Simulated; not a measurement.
This script for a calculation of the elastic constants of GaSb, space group I-4m2 with the program through its Python package holds a mistake.

`gasb.vasp`
```text
GaSb
1.0
  -2.75343400    2.75343400    1.59070700
   2.75343400   -2.75343400    1.59070700
   2.75343400    2.75343400   -1.59070700
Ga Sb
1 1
Direct
   0.25000000    0.75000000    0.50000000
   0.00000000    0.00000000    0.00000000
```

Script `elastic_gasb.py`:
```python
"""Stiffness tensor and moduli of GaSb."""

from dataclasses import replace
import logging
import sys

import dft as az
from ase.io import read
import numpy as np

logging.basicConfig(stream=sys.stdout, format="[%(levelname)s] %(message)s")
log = logging.getLogger("dft_job")
log.setLevel(logging.INFO)


def main() -> None:
    atoms = read("gasb.vasp", format="vasp")
    cell = az.Crystal.from_ase(atoms)

    calculation = (
        cell.calculation()
        .functional(az.Functional.PBESOL)
        .pseudopotentials("paw")
        .basis(31 * az.Ry)
        .occupations("fixed")
        .kpoints(8, 8, 8)
    )
    # first bring the cell to zero stress
    rest = calculation.relax(cell=True).run(threads=1).lattice
    relaxed = az.Crystal(lattice=az.Lattice.of(rest.cell_ang))
    for site in rest.sites:
        relaxed = relaxed.atom(site.symbol, site.position_frac)
    calculation = replace(calculation, crystal=relaxed)
    log.info("relaxed volume {:.3f} A^3".format(abs(np.linalg.det(rest.cell_ang))))
    out = calculation.elastic(az.ElasticMode.RELAXED_ION).run(threads=1)
    elastic = out.elastic

    log.info("C_ij (GPa), Voigt order xx yy zz yz xz xy")
    for row in elastic.c_gpa:
        print(" ".join(f"{value:8.1f}" for value in row))
    print("smallest eigenvalue of C:", round(elastic.stability.min_eigenvalue_gpa, 1), "GPa; tensor positive definite:", elastic.stability.min_eigenvalue_gpa > 0)
    # averaged moduli need a positive definite tensor
    if elastic.stability.min_eigenvalue_gpa > 0:
        for name, value in elastic.moduli.to_plain().items():
            log.info(f"{name:14s} {value:9.3f}")


if __name__ == "__main__":
    main()
```

Output of `python elastic_gasb.py`:
```text
RunWarning: iter 1: σ=0 fill of 14 bands saw a band overlap (occupied 11.5932 eV > unoccupied 7.7655 eV) — on an unconverged iterate often a transient of an unconverged empty band; one that stands at the close is told there (band_overlap_at_count); if the run fails to converge, the spectrum is likely genuinely metallic at σ=0 — use a smearing of finite width or the tetrahedron method (which not every kind of run takes: see the entry of scf.occupations.method in the input reference), with at least one empty band (raise scf.n_extra_bands, or leave it out; where the count is already the smallest k-point's plane-wave count, raise basis.ecutwfc first)
RunWarning: this SCF's forces and stress, whichever it reports, may be less accurate than they should be. Ahead of them the orbitals were solved, by the loop's own last solve, its closing phase or the close (the residual-converged pass), until each band's occupation times the norm of its residual had passed under 1.0e-8 eV. As they were assembled the largest stood at 4.8e-7 eV, and the occupations differed by up to 0.0e0 from those filled behind that solve. Where the close made that solve, it may have left the residual there: it fell short, which an eigensolver_not_converged notice then says, or the filling made behind it gave a band more weight than it was solved under. Else, and wherever the close made none, a later solve or fill of the close moved the state: the band table's solve, or the re-solve that a product which reads orbitals off this SCF asks for (a displaced member of a phonon batch makes neither). The energies are not touched. Against a later solve or fill, where the forces or the stress matter at this accuracy, take them from a run of their own, whose close makes neither: with output.eigenvalues: false, with output.band_residual_tolerance removed where the deck types [...]
RunWarning: a fill by count may have filled part of one level: at k-index 45 the highest filled band, 8.786427 eV, and the lowest empty band, 8.786427 eV, stand 7.105e-15 eV apart, within the solve's uncertainty, 4.472e-6 eV. If they are one level, whatever splits it, however little, can move the result. A smearing (`scf.occupations.method` with a `width`) well over the split that the run's distortions make, where the deck can take one, can fill the level evenly. On an open shell (a free atom, a radical) an even fill, a smearing's or one that the run's symmetry operations hold, can lie tenths of an eV above a state that splits the level, and an energy difference taken against it is then off by as much. To look for that state on an open shell, re-run with `crystal.symmetry.detect: false`, without `crystal.symmetry.time_reversal: true` (on a non-collinear deck from a starting moment too), where the deck allows it, and compare the energies; that run can end on one of several states, or fail to converge. If the gap is true, a tighter SCF threshold (`scf.convergence.dr2_threshold`, or `saddle.dr2_threshold`, `phonons.dr2_threshold` by `fd` or `hamiltonian.hubbard.lr.dr2_threshold` [...]
RunWarning: the bands overlap at the fill by count (14 filled at each k-point of a channel): the highest filled level, 10.262333 eV at k-index 4, stands 2.5344 eV over the lowest empty one, 7.727961 eV at k-index 46, so that a fill of the lowest levels lies lower and no gap is reported. A metal, or a carrier in a host's bands, wants a smearing of finite width or the tetrahedron method (`scf.occupations.method`). A defect's level that its images broaden is meant whole, and this fill is then the right one; a shifted mesh or single k-points narrow the overlap
[INFO] relaxed volume 48.841 A^3
Traceback (most recent call last):
  File "elastic_gasb.py", line 49, in <module>
    main()
    ~~~~^^
  File "elastic_gasb.py", line 35, in main
    out = calculation.elastic(az.ElasticMode.RELAXED_ION).run(threads=1)
  ...
dft.NonConvergedError: elastic constants: refused after the reference cell's SCF. The lowest 14 bands at every k-point are filled, with no smearing (scf.occupations.method: fixed, or a scf.occupations.width too small to smear). At k = (0.250000, 0.250000, -0.250000) (k-index 45) the highest filled band, 8.778669 eV, and the lowest empty band, 8.778669 eV, cannot be told apart: 5.329e-15 eV apart, within the solve's uncertainty, 3.162e-7 eV. If they are one level, only part of it is filled; where a distorted cell splits that level, the result keeps changing however small elastic.amplitude is made. If the two levels are distinct, lower that uncertainty (tighten scf.convergence.dr2_threshold (unset: the batch's own, tighter default); where that does not lower it, raise scf.n_extra_bands). Otherwise set scf.occupations.method: fermi_dirac with scf.occupations.width left out (that changes the method: the result is a smeared one, and can differ much where the gap is narrow; this check is not made under a smearing, and the result can still depend on the amplitude or on the k-point mesh: how to check it, for each kind of run, stands in the Limitations named next). See [...]
```
(Warnings from the package without file and line, shortened, repeats left out; library frames cut from the traceback.)

Find the fault and give the corrected script.

The fault: fixed occupations, though the bands overlap at this level of theory. The change:

```diff
--- before
+++ after
@@ -24,3 +24,3 @@
         .basis(31 * az.Ry)
-        .occupations("fixed")
+        .occupations("fermi_dirac", width=0.05)
         .kpoints(8, 8, 8)
```

After the fix:

```console
$ python elastic_gasb.py
[INFO] relaxed volume 45.827 A^3
[INFO] C_ij (GPa), Voigt order xx yy zz yz xz xy
    53.6    122.0     20.9      0.0      0.0      0.0
   122.0     53.6     20.9      0.0      0.0      0.0
    20.9     20.9    105.0      0.0      0.0      0.0
     0.0      0.0      0.0     27.6      0.0     -0.0
    -0.0     -0.0     -0.0      0.0     27.6      0.0
     0.0      0.0      0.0     -0.0      0.0     50.9
smallest eigenvalue of C: -68.4 GPa; tensor positive definite: False
```

The mesh is modest for a metal, so energies can be off by several to tens of meV an atom and pressures by half a GPa or more; differences at equal mesh fare better. This cell is a computed structure, which may not be the phase found in nature. The constants belong to the cell that was strained; where it wasn't relaxed first it may be under stress. Hardware and time: 6.6 min on 1 thread of Intel(R) Xeon(R) Processor @ 2.30GHz, on a shared host, peak memory 0.72 GiB.

(A comment or docstring line of the script was reworded after the run, the code is as it ran.)
